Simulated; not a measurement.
Cell and atoms are relaxed with the symmetry kept. Start:

```cif
data_structure
_symmetry_space_group_name_H-M 'P 1'
_symmetry_Int_Tables_number 1
_cell_length_a 4.7251
_cell_length_b 4.7251
_cell_length_c 3.2637
_cell_angle_alpha 90.000
_cell_angle_beta 90.000
_cell_angle_gamma 90.000
_cell_volume 72.87
loop_
_atom_site_label
_atom_site_type_symbol
_atom_site_fract_x
_atom_site_fract_y
_atom_site_fract_z
_atom_site_occupancy
W1 W 0.00000 0.00000 0.00000 1
W2 W 0.50000 0.50000 0.50000 1
O1 O 0.30218 0.30218 0.00000 1
O2 O 0.19782 0.80218 0.50000 1
O3 O 0.69782 0.69782 0.00000 1
O4 O 0.80218 0.19782 0.50000 1
```

These are results of DFT PBE+U, scalar-relativistic, plane waves, PAW, not measurements.

Cutoff 420 eV; k points 6×6×8 on the computed 6-atom cell (Γ-centred); Gaussian smearing, width 0.02 eV; U_eff W 6.20 eV on the d shells (Löwdin-orthogonalised atomic orbitals); collinear spin from starting moments 1.14 1.14 0 0 0 0 μB.

**Question.** What does it relax to?

**Answer.** The volume is unchanged to within 0.01 Å³/atom to 12.14 Å³/atom, and the energy changes by under 0.1 meV/atom. The cell ends with a moment of 4.00 μB (only this magnetic start was tried). Final structure:
```cif
data_structure
_symmetry_space_group_name_H-M 'P 1'
_symmetry_Int_Tables_number 1
_cell_length_a 4.7235
_cell_length_b 4.7235
_cell_length_c 3.2650
_cell_angle_alpha 90.000
_cell_angle_beta 90.000
_cell_angle_gamma 90.000
_cell_volume 72.85
loop_
_atom_site_label
_atom_site_type_symbol
_atom_site_fract_x
_atom_site_fract_y
_atom_site_fract_z
_atom_site_occupancy
W1 W 0.00000 0.00000 0.00000 1
W2 W 0.50000 0.50000 0.50000 1
O1 O 0.30214 0.30214 0.00000 1
O2 O 0.19786 0.80214 0.50000 1
O3 O 0.69786 0.69786 0.00000 1
O4 O 0.80214 0.19786 0.50000 1
```

The state reached may not be the lowest one. Spin-orbit coupling is left out, which matters for the bands of heavy elements.

Cost: 1 run of about 1.3 core-minutes, on Intel Xeon Platinum 8488C (Sapphire Rapids) (shared hosts).